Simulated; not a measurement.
## Yb on an Al site in AlN: two starts of the same cell (charge -1)

Computed with a plane-wave PAW code (scalar-relativistic, PAW set soft_2): PBE+U (Yb 6 eV), one run with spin polarisation and one without, 420 eV cutoff, k-mesh 2×2×2 shifted by half a step.

The host crystal:

```xyz
4
Lattice="3.1302 0.0000 0.0000 -1.5651 2.7108 0.0000 0.0000 0.0000 5.0180" Properties=species:S:1:pos:R:3 pbc="T T T"
Al    1.5651    0.9036    2.5052
Al    0.0000    1.8072    5.0142
N     1.5651    0.9036    4.4197
N     0.0000    1.8072    1.9107
```

The dopant sits at (0.667, 0.333, 0.499) in fractions of that cell, in a supercell of 36 atoms (matrix rows [[-2,-1,1],[1,-1,1],[1,2,1]]). The two runs start Yb with different moments and its neighbours at different distances; then the atoms relax.

```csv
start,starting moment on Yb (μB),final moment along the start's (μB),moment of the cell (μB),"4f electrons (Löwdin, with covalent weight)",nearest neighbours (Å),gap on the mesh (eV),carrier in a band of the host
first (2.12 to 2.16 Å to the neighbours),0,0.00,0.00,–,4 N at 2.19 to 2.24,3.08,no
second (2.09 to 2.14 Å to the neighbours),1,0.00,0.00,13.9,4 N at 2.19 to 2.24,3.08,no
```

Q: Which start ends lower?

A: Neither: both end within 0.01 eV, with a moment that matches Yb2+ (4f14).

Caveats: a moment set at the start was lost; open f or d shells may hold a state above the lowest; the supercell is small; the atoms kept the symmetry of the start, so a distorted state could lie lower.

Time and hardware: 7 of the runs behind this took 0.81 s to 1.8 min of wall time each (median 5.4 s), on 8 threads of Arm Neoverse V2. Of these: PBE single point (36 atoms), 1.1 s; PBE cell relaxation (4 atoms), 1.4 s; PBE phonon run, 5.4 s; PBE+U relaxation (3 runs, 36 atoms), 18 s to 1.8 min each. Each time covers all that its run computed. The machines were shared with other jobs. The program was a development build.
